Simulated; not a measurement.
In2Se3:

```
In Se
1.0
     3.97541    0.00000    0.00000
     1.98610    3.44403    0.00000
     0.01644    0.02833    9.86408
In Se
2 3
Direct
  0.66685 0.66583 0.18963
  0.33315 0.33417 0.81037
  0.66656 0.66882 0.67635
  0.33344 0.33118 0.32365
  0.00000 0.00000 0.00000
```

The cell comes from a database or a generator and needn't be the stable form of this composition.

Base run:

| Item | Value |
| --- | --- |
| Program | unnamed code |
| Functional | PBE0 |
| Potentials or basis | built-in PAW |
| Cutoff | 420 eV (not typed: the program's choice for these potentials) |
| k mesh | 6 × 6 × 2 |
| Occupations | fermi-dirac, width 0.05 eV |
| Spin | no spin polarisation |

Its results: band gap on the k mesh 1.46 eV, indirect (least direct gap 1.84 eV); pressure -0.5 GPa; largest force 0.157 eV/Å.

Question: The run is repeated on the same cell with these changes: functional from PBE0 to HSE06. What comes out?

Answer: Band gap on the k mesh 0.82 eV, indirect (least direct gap 1.21 eV); pressure -0.4 GPa; largest force 0.137 eV/Å.

Caveats: spin-orbit coupling is left out, which moves the levels of the heavy elements; the PAW data sets come from PBE, with cores solved anew for the run's functional, which leaves a small shift of forces and pressure; the thresholds are loose for stress.

A k mesh can miss the band edges.

Wall times with 5 atoms in the input: PBE0 single point, 62 s; HSE06 band structure, 2 min. They ran on one NVIDIA H100 GPU, with 2 threads of AMD EPYC 7R13 (Zen 3). The times give a sense of scale, and aren't a controlled comparison. The hosts were shared with other jobs. The program was a development build.
